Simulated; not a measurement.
# Ta2C: element swaps in one structure, part 3 of 4

The structure type of Ta2C is kept and its elements are changed: Ta → Nb; Ta → Mo. Wanted are volume, gap and formation energy of each.

DFT r2SCAN, scalar-relativistic, plane waves, PAW.

### 8 Coarse relaxation (Mo2C)

The input, input.yaml:

```yaml
crystal:
  lattice:
    - [2.9469197442, 0.0, 0.0]
    - [-1.4734598721, 2.5521073614, 0.0]
    - [0.0, 0.0, 4.6828901029]
  atoms:
    - { symbol: Mo, position: [0.3333333333, 0.6666666667, 0.2535635793] }
    - { symbol: Mo, position: [0.6666666667, 0.3333333333, 0.7464364207] }
    - { symbol: C, position: [0.0, 0.0, 0.0] }
basis:
  ecutwfc: 500
kpoints:
  mp_grid: { grid: [6, 6, 4] }
hamiltonian:
  xc: r2scan
scf:
  occupations: { method: gaussian, width: 0.1 }
output:
  forces: true
  stress: true
  eigenvalues: true
relax:
  adjacent_minimum: "off"
  f_tol: 0.05
  max_steps: 60
  cell: { stress_tol: 0.5 }
```

On the command line:

```
$ dft run input.yaml --threads 1 --pin off --max-ram 2560MiB --backend cpu --events-out ev --progress --plain --runs-dir out
```

The log of the run:

```text
Warning: RAYON_NUM_THREADS=1 ignored (pool sized by the plan → 1); use --threads N
Engine: dft, aarch64-unknown-linux-gnu
Pseudopotentials: kind: paw
Pseudopotential: Mo, paw, valence charge 14, recommended cutoff 500 eV (meta_gga), Mo.paw
Pseudopotential: C, paw, valence charge 4, recommended cutoff 500 eV (meta_gga), C.paw
Functional definition: r2SCAN
  parameter k0 = 0.174
  parameter k1 = 0.065
  parameter a1 = 4.9479
  exchange = r2scan_x(k0 = k0, k1 = k1, a1 = a1)
  correlation = r2scan_c
Crystal: 3 atoms, lattice volume = 35.219 Å³
Basis set: ecut = 500 eV, 905 PW (Γ), exchange–correlation on 96×96×144 points (64 copies of the dense FFT grid, shifted against one another)
Bands: 20, of which v1, the nominal top of the filled ones, is band 16 counted from 1 (15 counted from 0)
Symmetry: 12 space group operations
Space group: P-3m1 (ITA 164), of the structure as read, at distance tolerance 3.3e-5 Å
k-points: 24 of 144
Non-local potential: Mo, projectors of the file, l = 0: 3, l = 1: 2, l = 2: 2, l = 3: 1
Non-local potential: C, projectors of the file, l = 0: 2, l = 1: 2, l = 2: 1
PAW form: soft (Blöchl's): semilocal exchange-correlation on the pseudo side does not see the compensation charge
PAW frozen core: Mo, regenerated for the run's functional (the file was generated under x = pbe(κ = 0.804, μ = 0.2195149727645171), c = pbe(β = 0.06672455060314922))
PAW frozen core: C, regenerated for the run's functional (the file was generated under x = pbe(κ = 0.804, μ = 0.2195149727645171), c = pbe(β = 0.06672455060314922))
PAW one-centre angular grid: Mo, 590 points (default); XC on 160 Gauss nodes
PAW one-centre angular grid: C, 302 points (default); XC on 239 of its mesh's 2573 points in the sphere
Initial density: superposition of atomic densities (neutral atoms: chi_scale 0, normalization atom), corrected by the library's trained network
Initial wavefunctions: pseudopotential atomic-orbital guess
Functional: x = r2scan, c = r2scan; τ floored in thin density (d = 2e-4 eV/Å³)
SCF iter   1: F=—  HF=-10186.881624 eV  |F-HF|=—  |Δ(HF+E_count)|=         —  Δρ=1.02e-2  dr2=1.87e-2  dr2_τ=1.71e-1  ethr=1.77e-3  ⟨swp⟩=5.5  Hψ=2202  notcnv=0
preconditioner: auto → none  [insulator: Δε(μ)=0.205 eV  Ē_g=7.124 eV  σ=0.100 eV  W_gap=0.61  n_scr=10 (ndim 8)  ℏωp=25.0 eV  f_vac=0.000  D(μ)=0.70/eV (n_scr^D=2)  ε∞_Penn≈13.3]
SCF iter   2: F=—  HF=-10186.911673 eV  |F-HF|=—  |Δ(HF+E_count)|=   3.00e-2  Δρ=5.00e-3  dr2=6.87e-3  dr2_τ=6.48e-4  ethr=5.84e-5  ⟨swp⟩=2.4  Hψ=963  notcnv=0
SCF iter   3: F=—  HF=-10186.913051 eV  |F-HF|=—  |Δ(HF+E_count)|=   1.38e-3  Δρ=3.45e-3  dr2=5.62e-3  dr2_τ=4.69e-4  ethr=2.15e-5  ⟨swp⟩=2.2  Hψ=747  notcnv=0
SCF iter   4: F=—  HF=-10186.912377 eV  |F-HF|=—  |Δ(HF+E_count)|=   6.74e-4  Δρ=9.28e-4  dr2=1.18e-4  dr2_τ=1.61e-5  ethr=1.76e-5  ⟨swp⟩=2.0  Hψ=669  notcnv=0
SCF iter   5: F=—  HF=-10186.912496 eV  |F-HF|=—  |Δ(HF+E_count)|=   1.19e-4  Δρ=1.60e-4  dr2=6.34e-6  dr2_τ=4.25e-7  ethr=3.68e-7  ⟨swp⟩=2.0  Hψ=680  notcnv=0
SCF iter   6: F=—  HF=-10186.912500 eV  |F-HF|=—  |Δ(HF+E_count)|=   4.40e-6  Δρ=3.32e-5  dr2=1.63e-7  dr2_τ=3.14e-8  ethr=1.98e-8  ⟨swp⟩=2.3  Hψ=760  notcnv=0
SCF iter   7: F=-10186.912500 eV  HF=-10186.912500 eV  |F-HF|=9.90e-10  |Δ(HF+E_count)|=   2.78e-7  Δρ=1.17e-5  dr2=4.55e-8  dr2_τ=5.34e-9  ethr=3.13e-10  ⟨swp⟩=6.6  Hψ=2171  notcnv=0
SCF 1 converged in 7 iterations: F = -10186.912500 eV  dr2 = 4.55e-8
relax step   1: F+E_penalty+E_count = -10186.91250021 eV  Δ(F+E_penalty+E_count) = +0.000e0 eV  max|allowed force component| = 1.385e-1 eV/Å  Δτ_max = 0.0000 Å  P = +20.371 GPa  Ω = 35.219 Å³  (7 SCF iters, dr2 threshold 1.00e-7 eV, accepted)
Crystal: 3 atoms, lattice volume = 39.039 Å³
Basis set: ecut = 500 eV, 977 PW (Γ), exchange–correlation on 96×96×144 points (64 copies of the dense FFT grid, shifted against one another)
Initial density: handed on by an earlier stage of this run
Initial wavefunctions: those handed on with the density
iter 1 solved again at ethr=2.36e-4 eV; its pass at ethr=3.10e-3 eV (dr2=7.57e-2 eV) is discarded
SCF iter   1: F=—  HF=-10186.176971 eV  |F-HF|=—  |Δ(HF+E_count)|=         —  Δρ=1.26e-2  dr2=7.61e-2  dr2_τ=1.10e0  ethr=2.36e-4  ⟨swp⟩=1.0  Hψ=3260  notcnv=0
preconditioner: auto → none  [insulator: Δε(μ)=0.171 eV  Ē_g=6.473 eV  σ=0.100 eV  W_gap=0.62  n_scr=8 (ndim 8)  ℏωp=23.8 eV  f_vac=0.000  D(μ)=0.90/eV (n_scr^D=2)  ε∞_Penn≈14.5]
SCF iter   2: F=—  HF=-10187.013006 eV  |F-HF|=—  |Δ(HF+E_count)|=   8.36e-1  Δρ=8.37e-3  dr2=2.98e-2  dr2_τ=5.36e-3  ethr=2.36e-4  ⟨swp⟩=2.0  Hψ=960  notcnv=0
SCF iter   3: F=—  HF=-10187.007264 eV  |F-HF|=—  |Δ(HF+E_count)|=   5.74e-3  Δρ=4.24e-3  dr2=3.44e-3  dr2_τ=9.74e-4  ethr=9.31e-5  ⟨swp⟩=2.2  Hψ=767  notcnv=0
SCF iter   4: F=—  HF=-10187.009058 eV  |F-HF|=—  |Δ(HF+E_count)|=   1.79e-3  Δρ=2.22e-3  dr2=1.51e-3  dr2_τ=2.48e-4  ethr=1.08e-5  ⟨swp⟩=2.7  Hψ=863  notcnv=0
SCF iter   5: F=—  HF=-10187.009709 eV  |F-HF|=—  |Δ(HF+E_count)|=   6.51e-4  Δρ=7.59e-4  dr2=4.39e-4  dr2_τ=2.33e-5  ethr=4.72e-6  ⟨swp⟩=2.1  Hψ=706  notcnv=0
SCF iter   6: F=—  HF=-10187.009622 eV  |F-HF|=—  |Δ(HF+E_count)|=   8.61e-5  Δρ=2.08e-4  dr2=1.26e-5  dr2_τ=2.45e-6  ethr=1.37e-6  ⟨swp⟩=2.0  Hψ=673  notcnv=0
SCF iter   7: F=—  HF=-10187.009628 eV  |F-HF|=—  |Δ(HF+E_count)|=   5.12e-6  Δρ=5.55e-5  dr2=6.86e-7  dr2_τ=9.06e-8  ethr=3.93e-8  ⟨swp⟩=2.2  Hψ=799  notcnv=0
SCF iter   8: F=-10187.009628 eV  HF=-10187.009628 eV  |F-HF|=1.00e-8  |Δ(HF+E_count)|=   5.35e-7  Δρ=1.01e-5  dr2=1.88e-8  dr2_τ=4.93e-9  ethr=9.37e-10  ⟨swp⟩=6.2  Hψ=2205  notcnv=0
SCF 2 converged in 8 iterations: F = -10187.009628 eV  dr2 = 1.88e-8
relax step   2: F+E_penalty+E_count = -10187.00962813 eV  Δ(F+E_penalty+E_count) = -9.713e-2 eV  max|allowed force component| = 8.674e-1 eV/Å  Δτ_max = 0.0586 Å  P = -7.782 GPa  Ω = 39.039 Å³  energy of the carried Pulay correction = -1.970e-3 eV  (8 SCF iters, dr2 threshold 3.00e-7 eV, accepted)
Crystal: 3 atoms, lattice volume = 37.536 Å³
Basis set: ecut = 500 eV, 953 PW (Γ), exchange–correlation on 96×96×144 points (64 copies of the dense FFT grid, shifted against one another)
iter 1 solved again at ethr=2.65e-5 eV; its pass at ethr=3.10e-3 eV (dr2=8.48e-3 eV) is discarded
SCF iter   1: F=—  HF=-10186.908441 eV  |F-HF|=—  |Δ(HF+E_count)|=         —  Δρ=5.52e-3  dr2=8.25e-3  dr2_τ=2.92e-1  ethr=2.65e-5  ⟨swp⟩=1.1  Hψ=2950  notcnv=0
preconditioner: auto → none  [metal: Δε(μ)=0.015 eV  Ē_g=6.782 eV  σ=0.100 eV  W_gap=0.09  n_scr=8 (ndim 8)  ℏωp=24.2 eV  f_vac=0.000  D(μ)=1.68/eV (n_scr^D=22)]
SCF iter   2: F=—  HF=-10187.085661 eV  |F-HF|=—  |Δ(HF+E_count)|=   1.77e-1  Δρ=2.98e-3  dr2=2.66e-3  dr2_τ=5.63e-4  ethr=2.58e-5  ⟨swp⟩=2.0  Hψ=960  notcnv=0
SCF iter   3: F=—  HF=-10187.086260 eV  |F-HF|=—  |Δ(HF+E_count)|=   5.99e-4  Δρ=1.84e-3  dr2=1.33e-3  dr2_τ=1.31e-4  ethr=8.33e-6  ⟨swp⟩=2.0  Hψ=683  notcnv=0
SCF iter   4: F=—  HF=-10187.086297 eV  |F-HF|=—  |Δ(HF+E_count)|=   3.61e-5  Δρ=7.55e-4  dr2=8.02e-5  dr2_τ=3.41e-5  ethr=4.17e-6  ⟨swp⟩=2.0  Hψ=674  notcnv=0
SCF iter   5: F=—  HF=-10187.086376 eV  |F-HF|=—  |Δ(HF+E_count)|=   7.92e-5  Δρ=1.59e-4  dr2=2.62e-6  dr2_τ=1.15e-6  ethr=2.51e-7  ⟨swp⟩=2.5  Hψ=813  notcnv=0
SCF iter   6: F=-10187.086380 eV  HF=-10187.086379 eV  |F-HF|=1.64e-7  |Δ(HF+E_count)|=   3.70e-6  Δρ=2.78e-5  dr2=9.72e-8  dr2_τ=4.36e-8  ethr=9.37e-10  ⟨swp⟩=3.8  Hψ=2233  notcnv=0
SCF 3 converged in 6 iterations: F = -10187.086380 eV  dr2 = 9.72e-8
relax step   3: F+E_penalty+E_count = -10187.08637963 eV  Δ(F+E_penalty+E_count) = -7.675e-2 eV  max|allowed force component| = 1.461e-1 eV/Å  Δτ_max = 0.0365 Å  P = +0.058 GPa  Ω = 37.536 Å³  energy of the carried Pulay correction = -1.219e-3 eV  (6 SCF iters, dr2 threshold 3.00e-7 eV, accepted)
Crystal: 3 atoms, lattice volume = 37.458 Å³
iter 1 solved again at ethr=9.40e-7 eV; its pass at ethr=3.10e-3 eV (dr2=3.01e-4 eV) is discarded
SCF iter   1: F=—  HF=-10187.085626 eV  |F-HF|=—  |Δ(HF+E_count)|=         —  Δρ=6.39e-4  dr2=2.82e-4  dr2_τ=3.38e-3  ethr=9.40e-7  ⟨swp⟩=3.1  Hψ=2911  notcnv=0
preconditioner: auto → none  [metal: Δε(μ)=0.085 eV  Ē_g=6.752 eV  σ=0.100 eV  W_gap=0.41  n_scr=8 (ndim 8)  ℏωp=24.3 eV  f_vac=0.000  D(μ)=1.46/eV (n_scr^D=8)]
SCF iter   2: F=—  HF=-10187.087873 eV  |F-HF|=—  |Δ(HF+E_count)|=   2.25e-3  Δρ=5.44e-4  dr2=2.06e-4  dr2_τ=1.04e-5  ethr=8.83e-7  ⟨swp⟩=2.1  Hψ=871  notcnv=0
SCF iter   3: F=—  HF=-10187.087836 eV  |F-HF|=—  |Δ(HF+E_count)|=   3.69e-5  Δρ=2.91e-4  dr2=1.40e-5  dr2_τ=2.71e-6  ethr=6.42e-7  ⟨swp⟩=2.0  Hψ=673  notcnv=0
SCF iter   4: F=—  HF=-10187.087844 eV  |F-HF|=—  |Δ(HF+E_count)|=   8.30e-6  Δρ=1.34e-4  dr2=2.77e-6  dr2_τ=8.23e-7  ethr=4.38e-8  ⟨swp⟩=2.3  Hψ=776  notcnv=0
SCF iter   5: F=-10187.087846 eV  HF=-10187.087847 eV  |F-HF|=2.70e-8  |Δ(HF+E_count)|=   2.49e-6  Δρ=2.72e-5  dr2=1.55e-7  dr2_τ=6.74e-8  ethr=9.37e-10  ⟨swp⟩=3.2  Hψ=2088  notcnv=0
SCF 4 converged in 5 iterations: F = -10187.087846 eV  dr2 = 1.55e-7
relax step   4: F+E_penalty+E_count = -10187.08784649 eV  Δ(F+E_penalty+E_count) = -1.467e-3 eV  max|allowed force component| = 3.464e-2 eV/Å  Δτ_max = 0.0037 Å  P = +0.332 GPa  Ω = 37.458 Å³  energy of the carried Pulay correction = -1.179e-3 eV  (5 SCF iters, dr2 threshold 3.00e-7 eV, accepted)
Crystal: 3 atoms, lattice volume = 37.496 Å³
iter 1 solved again at ethr=3.23e-7 eV; its pass at ethr=3.10e-3 eV (dr2=1.03e-4 eV) is discarded
SCF iter   1: F=—  HF=-10187.087757 eV  |F-HF|=—  |Δ(HF+E_count)|=         —  Δρ=3.26e-4  dr2=8.22e-5  dr2_τ=2.63e-4  ethr=3.23e-7  ⟨swp⟩=2.0  Hψ=2763  notcnv=0
preconditioner: auto → none  [metal: Δε(μ)=0.096 eV  Ē_g=6.742 eV  σ=0.100 eV  W_gap=0.46  n_scr=8 (ndim 8)  ℏωp=24.3 eV  f_vac=0.000  D(μ)=1.39/eV (n_scr^D=8)]
SCF iter   2: F=—  HF=-10187.087928 eV  |F-HF|=—  |Δ(HF+E_count)|=   1.71e-4  Δρ=2.78e-4  dr2=7.04e-5  dr2_τ=6.38e-6  ethr=2.57e-7  ⟨swp⟩=2.2  Hψ=842  notcnv=0
SCF iter   3: F=—  HF=-10187.087913 eV  |F-HF|=—  |Δ(HF+E_count)|=   1.51e-5  Δρ=8.90e-5  dr2=1.46e-6  dr2_τ=1.88e-7  ethr=2.20e-7  ⟨swp⟩=2.0  Hψ=675  notcnv=0
SCF iter   4: F=-10187.087913 eV  HF=-10187.087913 eV  |F-HF|=1.09e-7  |Δ(HF+E_count)|=   8.17e-7  Δρ=3.22e-5  dr2=2.95e-7  dr2_τ=8.31e-8  ethr=9.37e-10  ⟨swp⟩=6.2  Hψ=2249  notcnv=0
SCF 5 converged in 4 iterations: F = -10187.087913 eV  dr2 = 2.95e-7
relax step   5: F+E_penalty+E_count = -10187.08791331 eV  Δ(F+E_penalty+E_count) = -6.682e-5 eV  max|allowed force component| = 1.032e-2 eV/Å  Δτ_max = 0.0010 Å  P = -0.076 GPa  Ω = 37.496 Å³  energy of the carried Pulay correction = -1.199e-3 eV  (4 SCF iters, dr2 threshold 3.00e-7 eV, accepted)
Initial wavefunctions: pseudopotential atomic-orbital guess (no wavefunctions were taken with the density)
iter 1 solved again at ethr=1.01e-7 eV; its pass at ethr=3.10e-3 eV (dr2=3.23e-5 eV) is discarded
SCF iter   1: F=—  HF=-10187.089128 eV  |F-HF|=—  |Δ(HF+E_count)|=         —  Δρ=3.46e-4  dr2=3.11e-6  dr2_τ=2.26e-5  ethr=1.01e-7  ⟨swp⟩=4.1  Hψ=3509  notcnv=0
preconditioner: auto → none  [metal: Δε(μ)=0.098 eV  Ē_g=6.744 eV  σ=0.100 eV  W_gap=0.47  n_scr=8 (ndim 8)  ℏωp=24.3 eV  f_vac=0.000  D(μ)=1.39/eV (n_scr^D=8)]
SCF iter   2: F=—  HF=-10187.089225 eV  |F-HF|=—  |Δ(HF+E_count)|=   9.69e-5  Δρ=1.72e-4  dr2=7.38e-7  dr2_τ=2.93e-6  ethr=9.73e-9  ⟨swp⟩=3.0  Hψ=868  notcnv=0
SCF iter   3: F=—  HF=-10187.089261 eV  |F-HF|=—  |Δ(HF+E_count)|=   3.59e-5  Δρ=4.36e-5  dr2=5.29e-7  dr2_τ=1.59e-7  ethr=2.30e-9  ⟨swp⟩=2.1  Hψ=787  notcnv=0
SCF iter   4: F=—  HF=-10187.089262 eV  |F-HF|=—  |Δ(HF+E_count)|=   1.08e-6  Δρ=9.87e-6  dr2=4.69e-8  dr2_τ=7.19e-9  ethr=1.65e-9  ⟨swp⟩=2.0  Hψ=674  notcnv=0
SCF iter   5: F=-10187.089262 eV  HF=-10187.089262 eV  |F-HF|=5.95e-9  |Δ(HF+E_count)|=   3.75e-8  Δρ=3.95e-6  dr2=1.14e-9  dr2_τ=7.63e-10  ethr=9.37e-12  ⟨swp⟩=3.2  Hψ=2002  notcnv=0
SCF 6 converged in 5 iterations: F = -10187.089262 eV  dr2 = 1.14e-9
relax step   6: F+E_penalty+E_count = -10187.08926183 eV  Δ(F+E_penalty+E_count) = -1.349e-3 eV  max|allowed force component| = 9.891e-3 eV/Å  Δτ_max = 0.0000 Å  P = -0.066 GPa  Ω = 37.496 Å³  stress off target by 8.59e-2 GPa  SCF on the basis re-selected at this cell (its energy is not comparable with the rows above)  (5 SCF iters)
basis re-selected at this cell: Δ(F+E_penalty+E_count) = -1.349e-3 eV, ΔP = +0.010 GPa vs the last step (what re-selecting the basis moved, of the pressure what is left beyond the Pulay correction that the steps carried, after the strain that the cell walked since its last selection, with what the two solves' SCF thresholds leave and, on support functions, any second-order correction that the steps lacked; it is no measure of the basis error at this ecutwfc). This SCF's stress stands 8.59e-2 GPa from its target on what of the cell is left free (relax.cell.stress_tol is 5.00e-1 GPa) and its largest allowed force component is 9.89e-3 eV/Å (relax.f_tol is 5.00e-2 eV/Å): within both
SCF converged after 5 iterations
Free energy (F): -10187.089262 eV
Harris-Foulkes:  -10187.089262 eV  (|F-HF|=5.95e-9)
Internal energy: -10187.082341 eV  (E = F + TS)
E sigma→0 (E₀):  -10187.085802 eV
Entropy (-TS):   -0.006921 eV (-2.307 meV/atom)
Fermi energy:    19.964341 eV
--- Per-component energies (eV) ---
  E_band       = -141.120346
  E_kinetic    = 969.679212
  E_local      = -1736.487287  (includes V_loc(G=0)·N_el)
  E_nonlocal   = 310.004184
  E_hartree    = 575.755946
  E_xc         = -405.118259
  E_vxc        = -578.901455  (∫ρ·V_xc dr)
  E_paw        = -6534.344841  (= ΣΔE_a)
  E_vpaw       = -294.303235  (= ΣTr[D̂ρ^β])
  E_aug_tail   = 0.000003  (compensation charges beyond the density's cutoff)
  E_vtau       = 37.376033  (kinetic-family band-sum trace: ∫τ·v_τ [+ j·A + Jᵃ·Aᵃ] dr)
  E_ewald      = -3366.104118
  E_core_change = -0.467181  (= ΣΔE_core)
  E_smearing   = -0.006921  (= −TS)
  E_closure    = 0.000000  (closes the sum)
  Σ components = -10187.089262   (vs F -10187.089262, Δ=0.00e0)
--- Forces (eV/Å), atoms counted from 1 ---
  atom   1  Mo    -0.00000000    -0.00000000    -0.00989083
  atom   2  Mo     0.00000000     0.00000000     0.00989083
  atom   3  C      0.00000000    -0.00000000     0.00000000
  max |Σ_I F_I| component: 1.85e-17 eV/Å
--- Stress (GPa, compression-positive) ---
       -0.056315       0.000000       0.000000
        0.000000      -0.056315      -0.000000
        0.000000      -0.000000      -0.085874
  P = ⅓ Tr σ = -0.0662 GPa (-0.662 kbar)
--- Band table (eV; the first three rows and the last of 24) ---
  k-point 0: bands = ["-43.7117", "-43.5320", "-17.5533", "-16.7965", "-16.7965", "-16.6439", "-16.6439", "-16.4712", "5.9593", "12.3052", "14.5787", "14.5787", "17.0891", "18.5811", "18.6168", "18.6168", "18.8036", "18.8036", "20.5070", "20.5070"]
  k-point 1: bands = ["-43.6860", "-43.5585", "-17.4056", "-16.7742", "-16.7742", "-16.6664", "-16.6664", "-16.6357", "6.1601", "12.1603", "14.4119", "14.4119", "17.0667", "18.0778", "18.1305", "18.1305", "19.5123", "19.5123", "21.1236", "21.1236"]
  k-point 2: bands = ["-43.6293", "-43.6159", "-17.0942", "-16.9638", "-16.7227", "-16.7227", "-16.7183", "-16.7183", "6.3778", "11.9759", "14.2706", "14.2706", "17.1379", "17.6634", "17.7837", "17.7837", "20.6067", "20.6067", "21.3016", "21.3016"]
  k-point 23: bands = ["-43.5430", "-43.5430", "-17.3518", "-17.3518", "-17.1968", "-17.1140", "-16.6566", "-16.6566", "7.1802", "13.2069", "13.2069", "14.5499", "17.1817", "17.5868", "17.5868", "19.4029", "20.3935", "20.3935", "23.2603", "23.2603"]
--- Relaxed structure (5 steps of the walk, 5 accepted, 1 SCFs on fresh bases) ---
  F+E_penalty+E_count = -10187.08926183 eV   max|allowed force component| = 9.891e-3 eV/Å   (the final SCF, on the basis selected at the relaxed cell)
  cell:  # Å, volume = 37.4960 Å³
    - [3.0519630862067695, 2.770352540267629e-32, 1.0677645913223045e-17]
    - [-1.5259815431033847, 2.643077564067419, -5.338822956611521e-18]
    - [1.6967629494365495e-17, 8.441344895498797e-33, 4.648323241437929]
  atoms:
    - { symbol: Mo, position: [0.33333333333333337, 0.6666666666666667, 0.24984738886634308] }
    - { symbol: Mo, position: [0.6666666666666667, 0.33333333333333337, 0.7501526111336568] }
    - { symbol: C, position: [-6.4694022645359435e-34, 9.85228355413152e-35, -5.247880839182177e-19] }
```

It took 19 s on 1 thread of Arm Neoverse V1, shared host; peak memory 0.4 GiB.

The steps of the relaxation:

```csv
step,energy from step 1 (eV/cell),largest force component (eV/Å),pressure (GPa),volume (Å³)
1,0.0000,0.1385,20.37,35.22
2,-0.0971,0.8674,-7.78,39.04
3,-0.1739,0.1461,0.06,37.54
4,-0.1753,0.0346,0.33,37.46
5,-0.1754,0.0103,-0.08,37.50
6,-0.1768,0.0099,-0.07,37.50
```

Step 1 is the start. Step 6 repeats the geometry before it on a plane-wave basis chosen anew for that cell, so its energy need not be comparable with the rows above.

|  | before | after | change |
| --- | --- | --- | --- |
| a (Å) | 2.947 | 3.052 | +3.6 % |
| b (Å) | 2.947 | 3.052 | +3.6 % |
| c (Å) | 4.683 | 4.648 | -0.7 % |
| volume (Å³/atom) | 11.74 | 12.50 | +6.5 % |
| shortest distance (Å) | 2.075 | 2.110 | +1.7 % |
| space group (0.01 Å) | P-3m1 | P-3m1 | same |

The run keeps the 12 symmetry operations of the start, so it could not have lowered the symmetry.

[end of part 3 of 4]
